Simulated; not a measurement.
# MgH2 in 12 trial structures

MgH2 was placed in 12 structures, taken from a database of computed structures, borrowed from other compounds or built from prototypes, and relaxed with PBEsol and then r2SCAN+rVV10, symmetry kept. Energies are static, from a final single point; gaps are the least over its mesh and special points. Computed values for non-magnetic cells; some structures come from databases, others from prototypes and may be hypothetical.

| start | ends in | volume (Å³/atom) | energy, r2SCAN+rVV10 (meV/atom) | gap, r2SCAN+rVV10 (eV) | shaken (PBEsol) |
| --- | --- | --- | --- | --- | --- |
| rutile | P4_2/mnm | 9.98 | 0 | 4.43 | returns (6 atoms) |
| anatase | I4_1/amd | 11.12 | 38 | 4.06 | returns (6 atoms) |
| CaF2 type (No. 225) | Fm-3m | 8.77 | 108 | metal | falls 52 meV |
| PbI2 type (No. 166) | R-3m | 10.97 | 73 | 3.88 | returns (12 atoms) |
| database cell Pbcn (12 atoms) | Pbcn | 9.81 | 1 | 4.25 | returns (12 atoms) |
| TiO2 type (No. 15) | I4_1/amd | 11.12 | 38 | 4.06 | returns (12 atoms) |
| MoS2 type (No. 164) | P6_3/mmc | 10.51 | 396 | 1.49 | falls 297 meV |
| database cell Pa-3 (12 atoms) | Pa-3 | 9.09 | 33 | 3.23 | returns (12 atoms) |
| ZrS2 type (No. 164) | P-3m1 | 11.42 | 77 | 4.62 | returns (12 atoms) |
| database cell P4_2/mnm (6 atoms) | P4_2/mnm | 9.98 | 0 | 4.44 | returns (12 atoms) |
| fluorite | Fm-3m | 8.77 | 108 | metal | returns (6 atoms) |
| SiO2 type (No. 122) | I-42d | 19.29 | 173 | 5.34 | returns (12 atoms) |

Energies count from the lowest cell; the last column tells what a randomly displaced small cell does when relaxed without symmetry, which tests only the distortions that fit it.

The two lowest cells, from rutile and database cell Pbcn (12 atoms), differ by 1 meV an atom, too little for a functional to decide. Other structures, not tried here, could lie lower.

The start from database cell P4_2/mnm (6 atoms) relaxes into the same structure as rutile. The start from anatase relaxes into the same structure as TiO2 type (No. 15). The start from fluorite relaxes into the same structure as CaF2 type (No. 225). The falls are PBEsol's, in meV an atom on the shaken cell's own mesh; a cell that falls isn't a minimum, and its place in the table may change once it distorts.

The cells in order of energy (the first three):
- rutile: P4_2/mnm, 9.98 Å³ an atom. Mg is surrounded by 6 H at 1.93–1.94 Å; H is surrounded by 3 Mg at 1.93–1.94 Å.
- database cell Pbcn (12 atoms): Pbcn, 9.81 Å³ an atom. Mg is surrounded by 6 H at 1.90–1.99 Å; H is surrounded by 3 Mg at 1.90–1.99 Å.
- database cell Pa-3 (12 atoms): Pa-3, 9.09 Å³ an atom. Mg has 6 H at 1.95 Å; H has 3 Mg at 1.95 Å.

The lowest symmetric cell:
```xyz
6
Lattice="4.4709 0.0000 0.0000 0.0000 4.4709 0.0000 0.0000 0.0000 2.9956" Properties=species:S:1:pos:R:3 pbc="T T T"
Mg    0.0000    0.0000    0.0000
Mg    2.2354    2.2354    1.4978
H     1.3623    1.3623    0.0000
H     0.8732    3.5977    1.4978
H     3.5977    0.8732    1.4978
H     3.1086    3.1086    0.0000
```

Wall times with 3 to 12 atoms in the input: r2SCAN+rVV10 single point (12 runs), 1.7 to 33 s each on 2 threads, plus one NVIDIA H100 GPU for 2 of the runs; r2SCAN+rVV10 relaxation (12 runs), 3.3 to 63 s each on 2 threads, plus one NVIDIA H100 GPU for 2 of the runs; PBEsol relaxation (24 runs), 1.5 s to 2.3 min each on 2 threads, plus one NVIDIA H100 GPU for 11 of the runs. They ran on 2 threads of various AMD EPYC, Arm Neoverse and Intel Xeon processors, plus one NVIDIA H100 GPU for 15 of the runs. This isn't a like-for-like benchmark. The hosts were shared, so the times are rough. The program was a development build.
